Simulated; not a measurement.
**Calculated ¹⁷O nuclear quadrupole resonance for CdSeO3**

Cell: a Materials Project structure (computed, not necessarily an observed phase), taken as it stands.

```cif
data_CdSeO3
_symmetry_space_group_name_H-M 'P2_1/c'
_symmetry_Int_Tables_number 14
_cell_length_a 5.7601
_cell_length_b 12.9340
_cell_length_c 8.6620
_cell_angle_alpha 90.000
_cell_angle_beta 101.448
_cell_angle_gamma 90.000
loop_
_atom_site_label
_atom_site_type_symbol
_atom_site_symmetry_multiplicity
_atom_site_Wyckoff_symbol
_atom_site_fract_x
_atom_site_fract_y
_atom_site_fract_z
Cd1 Cd 4 e 0.6218 0.7551 0.1485
Cd2 Cd 4 e 0.1836 0.5770 0.8885
Se9 Se 4 e 0.4168 0.9746 0.7675
Se10 Se 4 e 0.9723 0.3315 0.5192
O17 O 4 e 0.0323 0.3500 0.3358
O18 O 4 e 0.7586 0.2373 0.4952
O19 O 4 e 0.1588 0.9810 0.6332
O22 O 4 e 0.5384 0.4046 0.2747
O24 O 4 e 0.5975 0.5783 0.1525
O26 O 4 e 0.7742 0.7620 0.9144
```

One atom of each set is listed.

Method: Kohn–Sham DFT, r2SCAN, plane waves and PAW, scalar-relativistic, 500 eV cutoff, Γ-centred 4×2×3 k-points, Fermi–Dirac smearing 0.02 eV.

¹⁷O: I = 5/2, Q = -25.58 mb (year-2017 value). Static lattice, zero field.

(1) Predict the zero-field ¹⁷O lines of each site.

Results:

(1) For I = 5/2 and η = 0 the lines are 3|C_Q|/20 and twice that; η pulls their ratio below 2.

| site | atoms | V_zz (10²¹ V/m²) | C_Q (MHz) | η | line frequencies (MHz) |
| --- | --- | --- | --- | --- | --- |
| O17 | 4 | 13.90 | -8.60 | 0.29 | 1.40, 2.54 |
| O18 | 4 | 13.79 | -8.53 | 0.50 | 1.58, 2.45 |
| O19 | 4 | 13.87 | -8.58 | 0.40 | 1.49, 2.50 |
| O22 | 4 | 13.46 | -8.32 | 0.41 | 1.46, 2.42 |
| O24 | 4 | 13.64 | -8.44 | 0.44 | 1.51, 2.44 |
| O26 | 4 | 14.02 | -8.67 | 0.40 | 1.51, 2.53 |

At O17, O18, O19, O22 and O24 V_zz points along its shortest bond, to Se (within 6°) in each case. At O26 V_zz points along its bond to Se (within 7°).

The largest force is 0.3 eV/Å, so the atoms aren't at the calculated equilibrium and relaxing them would move these values. Without spin–orbit coupling (the program notes it for Cd) the gradients can shift by some per cent, and by up to a factor of two, as the program warns.

Timing: the run behind this (40 atoms in its input) took 8.4 min (wall time) on one thread of Arm Neoverse V2. Command: `dft run input.yaml --threads 1 --pin off --max-ram 3072MiB --backend cpu --events-out ev --progress --plain --runs-dir out`. The host was shared, and the program was a development build.
